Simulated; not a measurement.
A series in volume per atom on InHg

Periodic Kohn-Sham DFT of a crystal at fixed atoms; pressure and stress are positive in compression; the energy is the free energy less that of spherical unpolarised free atoms; site moments are those in the method's own spheres, positive along +z. The results are calculated, by an electronic-structure code.

Cell of the first row (space group R-3m, No. 166):
```
cell vectors (Å)
   1.7619     1.0172     4.3300
  -1.7619     1.0172     4.3300
   0.0000    -2.0344     4.3300
atoms (fractions of the cell vectors)
In  0.50000  0.50000  0.50000
Hg  0.00000  0.00000  0.00000
```

Settings of every row: method frozen-core PAW; functional PBE; relativity scalar; k mesh 11x11x11; filling fermi-dirac; smearing width 0.05 eV; wave cutoff 420 eV; paw set soft_2.

Atom start moment: 0 on all atoms.

Limits: no spin-orbit coupling on heavy atoms.

```csv
row,volume per atom (Å³),pressure (GPa)
1,23.281,6.941
2,23.766,5.689
3,24.251,4.587
4,24.736,3.597
5,25.221,?
```

Question: what pressure should row 5 give?

Worked fit of pressure. Take u = (V_r/V)^(2/3) − 1 with V_r = 24.008 Å³ an atom, which is twice the finite (Eulerian) strain; such expansions in the strain, on which the Birch-Murnaghan equation of state is built, carry the rest volume and the bulk modulus. The shown rows have u = 0.02071, 0.00678, -0.00669, -0.01972. Least squares give pressure = 5.1225 + 82.388 × u + 258.74 × u² GPa; a straight line predicts inner rows, each left out in turn, worse (root mean square 0.067 against 0.009 GPa). The rows lie off it by 0.001, -0.004, 0.004, -0.001. The withheld row has u = -0.03233, so the fit gives 5.1225 + 82.388 × (-0.03233) + 258.74 × (-0.03233)² = 2.729 GPa.

The calculation gave 2.707 GPa. The fit lies 0.022 GPa (0.52 % of the column's range) above it; its largest miss of a shown row is 0.004 GPa. This row lies beyond the range of the fit.

Run times: 5 timed runs behind this (inputs of 2 atoms) took 9.7 to 22 s of wall time each (median 10 s), on one thread of Arm Neoverse V1. Launch command: `dft run input.yaml --threads 1 --pin off --max-ram 2048MiB --backend cpu --events-out ev --progress --plain --runs-dir out`. The hosts were shared, and the program was a development build.
